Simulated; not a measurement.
The system is NiTe2 (Melonite).

```xyz
3
Lattice="3.8610 0.0000 0.0000 -1.9305 3.3437 0.0000 0.0000 0.0000 5.2970" Properties=species:S:1:pos:R:3 pbc="T T T"
Te    1.9305    1.1146    3.9727
Te    0.0000    2.2291    1.3242
Ni    0.0000    0.0000    0.0000
```

| Property | Result |
| --- | --- |
| Program | unnamed code |
| Task | relaxation of cell and atoms |
| Functional | revPBE |
| Dispersion | D3(BJ) |
| Potentials or basis | built-in PAW |
| Cutoff | 420 eV (not typed: the program's choice for these potentials) |
| k mesh | 8 × 8 × 5 |
| Occupations | fermi-dirac, width 0.05 eV |
| Spin | collinear spin, ferromagnetic start |
| Starting moments | [0.0, 0.0, 1.0] μB |

At the start: volume 22.79 Å³/atom.

Where does the relaxation end?

It ends after 7 steps and the volume is 21.20 Å³/atom (-7.0 %); space group P-3m1 (No. 164, to 0.05 Å); moment 0.00 μB per cell.

Step by step:
| step | energy change (eV) | largest force (eV/Å) | volume (Å³) |
| --- | --- | --- | --- |
| 1 | 0.0000 | 0.0899 | 68.38 |
| 2 | -0.0404 | 0.5220 | 61.80 |
| 3 | -0.0751 | 0.0517 | 64.33 |
| 4 | -0.0810 | 0.0154 | 63.47 |
| 5 | -0.0810 | 0.0204 | 63.64 |
| 6 | -0.0811 | 0.0002 | 63.61 |
| 7 | -0.0798 | 0.0001 | 63.61 |

Final structure:
```yaml
crystal:
  lattice:
    - [3.82729, 0.00000, 0.00000]
    - [-1.91364, 3.31453, 0.00000]
    - [0.00000, 0.00000, 5.01393]
  atoms:
    - { symbol: Te, position: [0.66667, 0.33333, 0.73904] }
    - { symbol: Te, position: [0.33333, 0.66667, 0.26096] }
    - { symbol: Ni, position: [0.00000, 0.00000, 0.00000] }
```

Caveat: the plane-wave basis is chosen anew once the cell has moved, so the energies of steps on either side of that aren't comparable; the PAW data sets come from PBE, with cores solved anew for the run's functional, which leaves a small shift of forces and pressure; the starting moments weren't kept.

Cost: the revPBE+D3(BJ) cell relaxation behind this (3 atoms in its input) took 12 s on 2 threads of AMD EPYC 9R45 (Zen 5), with a peak memory of 0.53 GiB. Command: `dft run input.yaml --threads 2 --pin off --max-ram 5632MiB --backend cpu --events-out ev --progress --plain --runs-dir out`. The host was shared, and the program was a development build.
